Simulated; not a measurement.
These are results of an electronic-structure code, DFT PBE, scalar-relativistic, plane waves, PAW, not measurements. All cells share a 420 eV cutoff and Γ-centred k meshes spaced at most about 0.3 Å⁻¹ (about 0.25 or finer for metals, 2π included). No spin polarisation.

These are static total energies at zero pressure.

Compare these two cells of Ca₃GeN, each relaxed at this level.

A.

```
Ca Ge N
1.0
     6.83962    0.00000    0.00000
    -3.41981    5.92328    0.00000
     0.00000    0.00000    3.78500
Ca Ge N
3 1 1
Direct
  0.50000 0.00000 0.50000
  0.00000 0.50000 0.50000
  0.50000 0.50000 0.50000
  0.00000 0.00000 0.50000
  0.00000 0.00000 0.00000
```

B.

```
Ca Ge N
1.0
     6.42644    0.00000    0.00000
    -3.21322    5.56546    0.00000
     0.00000    0.00000    3.80418
Ca Ge N
3 1 1
Direct
  0.50000 0.00000 0.00000
  0.00000 0.50000 0.00000
  0.50000 0.50000 0.00000
  0.00000 0.00000 0.50000
  0.00000 0.00000 0.00000
```

**Question.** Which placement of the atoms is lower in energy, and by how much?

**Answer.** B is lower, by 170 meV/atom. The two share one framework of sites and differ in which element sits where. A has space group P6/mmm (No. 191), 30.7 Å³/atom and no gap on its mesh; B has space group P6/mmm (No. 191), 27.2 Å³/atom and no gap. The shortest distance is 1.89 Å (Ge–N) in A and 1.90 Å (Ge–N) in B. The denser one is the lower, and pressure would at first widen the difference. Even the lower one lies +0.37 eV/atom against the reference forms of the elements (uncorrected), so neither is stable at this level. In A, around Ca lie 2 Ge at 3.42 Å, 4 Ca at 3.42 Å, 2 Ca at 3.78 Å and 4 N at 3.91 Å; Ge is surrounded by 2 N at 1.89 Å and 6 Ca at 3.42 Å; around N lie 2 Ge at 1.89 Å, 2 N at 3.78 Å and 12 Ca at 3.91 Å. In B, Ca has 4 Ca at 3.21 Å, 2 N at 3.21 Å, 4 Ge at 3.73 Å and 2 Ca at 3.80 Å; Ge has 2 N at 1.90 Å and 12 Ca at 3.73 Å; N has 2 Ge at 1.90 Å and 6 Ca at 3.21 Å. Both come from invented guesses. The lowest form computed isn't among them: it has the antiperovskite type, space group Pm-3m (No. 221), 22.4 Å³/atom, is reached from a cell as deposited in COD and lies 1.10 eV/atom below the best shown.

A magnetic state wasn't ruled out in cells without spin, among them P6/mmm at 30.7 Å³/atom, P6/mmm at 27.2 Å³/atom.
